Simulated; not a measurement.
# Sn2Pt (Fm-3m): convergence with k mesh

Aim: find how far k mesh must go before the results for Sn2Pt settle, at r2SCAN. This setting moves, with any that are tied to it; all else stays.

Everything below comes from runs of the program. Logs are shortened: lines on timing, memory, paths and dates and some standing lists are left out, and cuts for length are marked.

## Step 1: The crystal as given

It takes space group Fm-3m (No. 225, cubic). Conventional cell: a = 6.425 Å, b = 6.425 Å, c = 6.425 Å, α = 90.00°, β = 90.00°, γ = 90.00°. Pt (site symmetry m-3m) has 8 Sn at 2.78 Å as nearest neighbours. Sn (site symmetry -43m) has 4 Pt at 2.78 Å as nearest neighbours.

## Step 2: With k mesh 2 × 2 × 2

Input file input.yaml:

```yaml
crystal:
  lattice:
    - [0.0, 3.2125, 3.2125]
    - [3.2125, 0.0, 3.2125]
    - [3.2125, 3.2125, 0.0]
  atoms:
    - { symbol: Pt, position: [0.0, 0.0, 0.0] }
    - { symbol: Sn, position: [0.75, 0.75, 0.75] }
    - { symbol: Sn, position: [0.25, 0.25, 0.25] }
hamiltonian:
  xc: r2scan
  pseudopotentials: { kind: paw }
kpoints:
  mp_grid: { grid: [2, 2, 2] }
scf:
  occupations: { method: fermi_dirac, width: 0.1 }
output:
  forces: true
  stress: true
  eigenvalues: true
```

Potentials or basis: built-in PAW.

Started as:

```bash
dft run input.yaml --threads 2 --pin off --max-ram 5632MiB --backend cpu --events-out ev --progress --plain --runs-dir out
```

The log of the run:

```text
Warning: RAYON_NUM_THREADS=2 ignored (pool sized by the plan → 2); use --threads N
Engine: dft, aarch64-unknown-linux-gnu
Pseudopotentials: kind: paw
Pseudopotential: Pt, paw, valence charge 18, recommended cutoff 500 eV (meta_gga), Pt.paw
Pseudopotential: Sn, paw, valence charge 14, recommended cutoff 500 eV (meta_gga), Sn.paw
Functional definition: r2SCAN
  parameter k0 = 0.174
  parameter k1 = 0.065
  parameter a1 = 4.9479
  exchange = r2scan_x(k0 = k0, k1 = k1, a1 = a1)
  correlation = r2scan_c
Crystal: 3 atoms, lattice volume = 66.307 Å³
Basis set: ecut = 500 eV, 1687 PW (Γ), exchange–correlation on 144×144×144 points (64 copies of the dense FFT grid, shifted against one another)
Bands: 28, of which v1, the nominal top of the filled ones, is band 23 counted from 1 (22 counted from 0)
Symmetry: 48 space group operations
Space group: Fm-3m (ITA 225), of the structure as read, at distance tolerance 4.0e-5 Å
k-points: 3 of 8
Non-local potential: Pt, projectors of the file, l = 0: 3, l = 1: 2, l = 2: 2, l = 3: 1
Non-local potential: Sn, projectors of the file, l = 0: 2, l = 1: 2, l = 2: 2, l = 3: 2
PAW form: soft (Blöchl's): semilocal exchange-correlation on the pseudo side does not see the compensation charge
PAW frozen core: Pt, regenerated for the run's functional (the file was generated under x = pbe(κ = 0.804, μ = 0.2195149727645171), c = pbe(β = 0.06672455060314922))
PAW frozen core: Sn, regenerated for the run's functional (the file was generated under x = pbe(κ = 0.804, μ = 0.2195149727645171), c = pbe(β = 0.06672455060314922))
PAW one-centre angular grid: Pt, 590 points (default); XC on 160 Gauss nodes
PAW one-centre angular grid: Sn, 590 points (default); XC on 249 of its mesh's 2787 points in the sphere
Initial density: superposition of atomic densities (neutral atoms: chi_scale 0, normalization atom), corrected by the library's trained network
Initial wavefunctions: pseudopotential atomic-orbital guess
Functional: x = r2scan, c = r2scan; τ floored in thin density (d = 2e-4 eV/Å³)
SCF iter   1: F=—  HF=-24614.503133 eV  |F-HF|=—  |Δ(HF+E_count)|=         —  Δρ=8.07e-3  dr2=2.50e-2  dr2_τ=1.59e-2  ethr=1.77e-3  ⟨swp⟩=5.3  Hψ=346  notcnv=0
preconditioner: auto → LDOS  [insulator: Δε(μ)=1.697 eV  Ē_g=18.290 eV  σ=0.100 eV  W_gap=0.87  n_scr=14 (ndim 8)  ℏωp=28.1 eV  f_vac=0.042  D(μ)=2.25/eV (n_scr^D=14)  ε∞_Penn≈3.4  β→1.0]
SCF iter   2: F=—  HF=-24614.533977 eV  |F-HF|=—  |Δ(HF+E_count)|=   3.08e-2  Δρ=2.32e-3  dr2=3.29e-3  dr2_τ=3.39e-5  ethr=5.43e-5  ⟨swp⟩=2.0  Hψ=175  notcnv=0  defer=1
SCF iter   3: F=—  HF=-24614.534456 eV  |F-HF|=—  |Δ(HF+E_count)|=   4.80e-4  Δρ=1.16e-3  dr2=7.72e-4  dr2_τ=8.85e-5  ethr=7.15e-6  ⟨swp⟩=2.0  Hψ=139  notcnv=0  defer=1
SCF iter   4: F=—  HF=-24614.534134 eV  |F-HF|=—  |Δ(HF+E_count)|=   3.22e-4  Δρ=3.06e-4  dr2=5.37e-5  dr2_τ=1.02e-6  ethr=1.68e-6  ⟨swp⟩=2.0  Hψ=139  notcnv=0  defer=1
SCF iter   5: F=—  HF=-24614.534169 eV  |F-HF|=—  |Δ(HF+E_count)|=   3.45e-5  Δρ=4.16e-5  dr2=8.43e-7  dr2_τ=1.74e-7  ethr=1.17e-7  ⟨swp⟩=2.0  Hψ=109  notcnv=0  defer=1
SCF iter   6: F=—  HF=-24614.534169 eV  |F-HF|=—  |Δ(HF+E_count)|=   4.48e-7  Δρ=1.74e-5  dr2=2.29e-7  dr2_τ=4.29e-8  ethr=2.17e-10  ⟨swp⟩=9.0  Hψ=458  notcnv=0
SCF iter   7: F=-24614.534169 eV  HF=-24614.534169 eV  |F-HF|=8.93e-9  |Δ(HF+E_count)|=   2.32e-8  Δρ=3.66e-6  dr2=5.46e-9  dr2_τ=6.38e-10  ethr=2.17e-10  ⟨swp⟩=4.3  Hψ=298  notcnv=0
SCF 1 converged in 7 iterations: F = -24614.534169 eV  dr2 = 5.46e-9
SCF converged after 7 iterations
Free energy (F): -24614.534169 eV
Harris-Foulkes:  -24614.534169 eV  (|F-HF|=8.93e-9)
Internal energy: -24614.451821 eV  (E = F + TS)
E sigma→0 (E₀):  -24614.492995 eV
Entropy (-TS):   -0.082348 eV (-27.449 meV/atom)
Fermi energy:    14.075988 eV
--- Per-component energies (eV) ---
  E_band       = -402.964914
  E_kinetic    = 1014.523321
  E_local      = -3791.738650  (includes V_loc(G=0)·N_el)
  E_nonlocal   = 135.533511
  E_hartree    = 1892.477044
  E_xc         = -1000.009702
  E_vxc        = -548.340509  (∫ρ·V_xc dr)
  E_paw        = -17803.305788  (= ΣΔE_a)
  E_vpaw       = -1033.102980  (= ΣTr[D̂ρ^β])
  E_aug_tail   = 0.000137  (compensation charges beyond the density's cutoff)
  E_vtau       = 35.209588  (kinetic-family band-sum trace: ∫τ·v_τ [+ j·A + Jᵃ·Aᵃ] dr)
  E_ewald      = -5063.170839
  E_core_change = 1.239145  (= ΣΔE_core)
  E_smearing   = -0.082348  (= −TS)
  E_closure    = -0.000000  (closes the sum)
  Σ components = -24614.534169   (vs F -24614.534169, Δ=0.00e0)
--- Forces (eV/Å), atoms counted from 1 ---
  atom   1  Pt     0.00000000    -0.00000000     0.00000000
  atom   2  Sn     0.00000000    -0.00000000    -0.00000000
  atom   3  Sn    -0.00000000    -0.00000000     0.00000000
  max |Σ_I F_I| component: 9.25e-18 eV/Å
--- Stress (GPa, compression-positive) ---
        2.987194      -0.000000      -0.000000
       -0.000000       2.987194       0.000000
        0.000000       0.000000       2.987194
  P = ⅓ Tr σ = 2.9872 GPa (29.872 kbar)
--- Band table (eV) ---
  k-point 0: bands = ["-87.0365", "-40.6415", "-40.6415", "-40.6415", "-8.0239", "-8.0239", "-7.9205", "-7.9205", "-7.9205", "-7.7657", "-7.7657", "-7.7657", "-7.6319", "-7.6319", "2.2227", "8.7519", "8.7519", "8.7519", "10.3774", "10.3774", "11.9567", "17.0028", "17.0028", "17.0028", "17.3645", "17.3645", "17.3645", "18.9009"]
  k-point 1: bands = ["-87.0364", "-40.6423", "-40.6416", "-40.6416", "-7.8636", "-7.8446", "-7.8446", "-7.8406", "-7.8406", "-7.8342", "-7.8321", "-7.8321", "-7.8249", "-7.8249", "4.5665", "5.7289", "9.2332", "9.2332", "10.0305", "10.4352", "10.4352", "13.8207", "13.8207", "15.6169", "15.6620", "17.4416", "17.4416", "22.9387"]
  k-point 2: bands = ["-87.0364", "-40.6424", "-40.6417", "-40.6417", "-8.0034", "-7.9554", "-7.8956", "-7.8406", "-7.8406", "-7.8331", "-7.8331", "-7.7855", "-7.7532", "-7.6369", "5.6652", "6.7172", "7.2380", "10.1256", "10.1256", "10.4920", "10.5518", "10.9802", "10.9802", "13.8950", "16.7676", "22.2061", "22.2061", "22.7146"]
```

Wall time 1.3 s (2 threads of Arm Neoverse V2, shared host); peak memory 0.5 GiB.

Results:

- Free energy: -24614.5342 eV
- Pressure: 3.0 GPa
- Band gap on the k mesh: none (metal or under the smearing width)

## Step 3: With k mesh 3 × 3 × 3

Edit input.yaml of step 2 so:

```diff
@@ -13,3 +13,3 @@
 kpoints:
-  mp_grid: { grid: [2, 2, 2] }
+  mp_grid: { grid: [3, 3, 3] }
 scf:
```

Potentials or basis: built-in PAW.

Started as:

```bash
dft run input.yaml --threads 2 --pin off --max-ram 5632MiB --backend cpu --events-out ev --progress --plain --runs-dir out
```

Run time: 1.3 s. Hardware: 2 threads of Arm Neoverse V2, shared host; peak memory 0.5 GiB.

Results:

```yaml
Free_energy: -24615.0227 eV
Pressure: 2.9 GPa
Band_gap_on_the_k_mesh: none (metal or under the smearing width)
```

## Step 4: With k mesh 4 × 4 × 4

Edit input.yaml of step 3 so:

```diff
@@ -13,3 +13,3 @@
 kpoints:
-  mp_grid: { grid: [3, 3, 3] }
+  mp_grid: { grid: [4, 4, 4] }
 scf:
```

Started as:

```bash
dft run input.yaml --threads 2 --pin off --max-ram 5632MiB --backend cpu --events-out ev --progress --plain --runs-dir out
```

Run time: 1.7 s. Hardware: 2 threads of Arm Neoverse V2, shared host; peak memory 0.51 GiB.

What came out:

```
Free energy            : -24615.3513 eV
Pressure               : 3.3 GPa
Band gap on the k mesh : none (metal or under the smearing width)
```

## Step 5: With k mesh 5 × 5 × 5

Edit input.yaml of step 4 so:

```diff
@@ -13,3 +13,3 @@
 kpoints:
-  mp_grid: { grid: [4, 4, 4] }
+  mp_grid: { grid: [5, 5, 5] }
 scf:
```

Started as:

```bash
dft run input.yaml --threads 2 --pin off --max-ram 5632MiB --backend cpu --events-out ev --progress --plain --runs-dir out
```

Wall time 2 s (2 threads of Arm Neoverse V2, shared host); peak memory 0.52 GiB.

What came out:

| Quantity | Value |
| --- | --- |
| Free energy | -24615.3622 eV |
| Pressure | 2.7 GPa |
| Band gap on the k mesh | none (metal or under the smearing width) |

## Step 6: With k mesh 7 × 7 × 7

Edit input.yaml of step 5 so:

```diff
@@ -13,3 +13,3 @@
 kpoints:
-  mp_grid: { grid: [5, 5, 5] }
+  mp_grid: { grid: [7, 7, 7] }
 scf:
```

Potentials or basis: built-in PAW.

Started as:

```bash
dft run input.yaml --threads 2 --pin off --max-ram 5632MiB --backend cpu --events-out ev --progress --plain --runs-dir out
```

Run time: 2.9 s. Hardware: 2 threads of Arm Neoverse V2, shared host; peak memory 0.55 GiB.

It converged, with:

| Property | Result |
| --- | --- |
| Free energy | -24615.3686 eV |
| Pressure | 3.1 GPa |
| Band gap on the k mesh | none (metal or under the smearing width) |

## Step 7: With k mesh 8 × 8 × 8

Edit input.yaml of step 6 so:

```diff
@@ -13,3 +13,3 @@
 kpoints:
-  mp_grid: { grid: [7, 7, 7] }
+  mp_grid: { grid: [8, 8, 8] }
 scf:
```

Started as:

```bash
dft run input.yaml --threads 2 --pin off --max-ram 5632MiB --backend cpu --events-out ev --progress --plain --runs-dir out
```

Run time: 3.7 s. Hardware: 2 threads of Arm Neoverse V2, shared host; peak memory 0.57 GiB.

It converged, with:

```yaml
Free_energy: -24615.3915 eV
Pressure: 3.0 GPa
Band_gap_on_the_k_mesh: none (metal or under the smearing width)
```

## Step 8: With k mesh 10 × 10 × 10

Edit input.yaml of step 7 so:

```diff
@@ -13,3 +13,3 @@
 kpoints:
-  mp_grid: { grid: [8, 8, 8] }
+  mp_grid: { grid: [10, 10, 10] }
 scf:
```

Started as:

```bash
dft run input.yaml --threads 2 --pin off --max-ram 5632MiB --backend cpu --events-out ev --progress --plain --runs-dir out
```

It took 5.8 s on 2 threads of Arm Neoverse V2, shared host; peak memory 0.6 GiB.

Results (log left out):

```yaml
Free_energy: -24615.3848 eV
Pressure: 3.0 GPa
Band_gap_on_the_k_mesh: none (metal or under the smearing width)
```

## Step 9: With k mesh 12 × 12 × 12

Edit input.yaml of step 8 so:

```diff
@@ -13,3 +13,3 @@
 kpoints:
-  mp_grid: { grid: [10, 10, 10] }
+  mp_grid: { grid: [12, 12, 12] }
 scf:
```

Potentials or basis: built-in PAW.

Started as:

```bash
dft run input.yaml --threads 2 --pin off --max-ram 5632MiB --backend cpu --events-out ev --progress --plain --runs-dir out
```

Wall time 8.3 s (2 threads of Arm Neoverse V2, shared host); peak memory 0.63 GiB.

Results (log left out):

| Property | Result |
| --- | --- |
| Free energy | -24615.3809 eV |
| Pressure | 2.9 GPa |
| Band gap on the k mesh | none (metal or under the smearing width) |

## Step 10: Summary

| k mesh | energy less the tightest run, at zero smearing (meV/atom) | pressure (GPa) | SCF cycles | CPU time (s) | peak memory (GiB) |
| --- | --- | --- | --- | --- | --- |
| 2 × 2 × 2 | 290.44 | 2.99 | 7 | 2.4 | 0.5 |
| 3 × 3 × 3 | 130.93 | 2.88 | 7 | 2.5 | 0.5 |
| 4 × 4 × 4 | 7.21 | 3.30 | 6 | 3.1 | 0.51 |
| 5 × 5 × 5 | 7.49 | 2.70 | 7 | 3.7 | 0.52 |
| 7 × 7 × 7 | 4.78 | 3.13 | 7 | 5.6 | 0.55 |
| 8 × 8 × 8 | -5.13 | 2.99 | 7 | 7.3 | 0.57 |
| 10 × 10 × 10 | -1.68 | 3.01 | 8 | 11 | 0.6 |
| 12 × 12 × 12 | 0.00 | 2.93 | 8 | 16 | 0.63 |

Against the tightest run, the pressure stays within 0.1 GPa from 8 × 8 × 8 on. Not settled before the last step: the energy (to 1 meV/atom). Meshes of other sizes hit other points, so gaps and Fermi surfaces needn't settle smoothly. The tightest run that finished is the yardstick and may itself not be fully converged.

Caveats: the PAW data sets come from PBE, with cores solved anew for the run's functional, which leaves a small shift of forces and pressure.
